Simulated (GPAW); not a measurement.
Runs of GPAW 26.7.0 on InPd. The structure is cubic, space group Pm-3m (No. 221). The conventional cell has a = 3.272 Å, b = 3.272 Å, c = 3.272 Å, α = 90.00°, β = 90.00°, γ = 90.00°. In (site symmetry m-3m) is surrounded by 8 Pd at 2.83 Å. Around Pd (site symmetry m-3m) lie 8 In at 2.83 Å. The cell comes from a database or a generator and needn't be the stable form of this composition.

```tsv
task	level	spin	cell	k mesh	smearing	band path	band points	spin axis theta (degrees)	spin axis phi (degrees)	optimizer	gap on the mesh (eV)	pressure (GPa)
band structure	r2SCAN	SOC, no magnetisation	as given	6 × 6 × 6	fermi-dirac 0.05 eV	GXMGRX,MR	80	90	0	-	-	0.0
single point	PBE	off	as given	8 × 8 × 8	gaussian 0.024 eV	-	-	-	-	-	none	(a)
single point	PBE	off	as given	8 × 8 × 8	gaussian 0.012 eV	-	-	-	-	-	none	3.4
relaxation of cell and atoms	PBE+D3(BJ)	off	relaxed	8 × 8 × 8	fermi-dirac 0.05 eV	-	-	-	-	FIRE	none	0.1
single point	PBE	off	as given	8 × 8 × 8	gaussian 0.013 eV	-	-	-	-	-	none	3.4
```

Alike in all rows: potentials or basis GPAW PAW data sets (gpaw-data 1.2.1), pw; cutoff (eV) 600.

Task: Estimate the missing entries.

Result: (a) 3.3.

Caveats: spin-orbit coupling was added after a scalar SCF, so levels and gaps hold it while energy, forces, pressure and moments don't (some runs); this program's spin-orbit splittings come out too wide for heavy elements (some runs); the PAW data sets were made with another functional, which shifts forces and pressure a little (some runs); the real-space grid changes only in steps as the cell moves (some runs); pairwise dispersion overbinds metals, which lowers pressure and volume (some runs).

A k mesh can miss the band edges, and rows without SOC leave out spin-orbit coupling on In, Pd.

A gap of «none» marks a metal or a gap under the smearing width.

Wall times with 2 atoms in the input: PBE single point (3 runs), 14 s each; PBE+D3(BJ) cell relaxation, 47 s; r2SCAN band structure, 72 s. They ran on one thread of Arm Neoverse V2. The times give a sense of scale, and aren't a controlled comparison. The hosts were shared, so the times are rough.
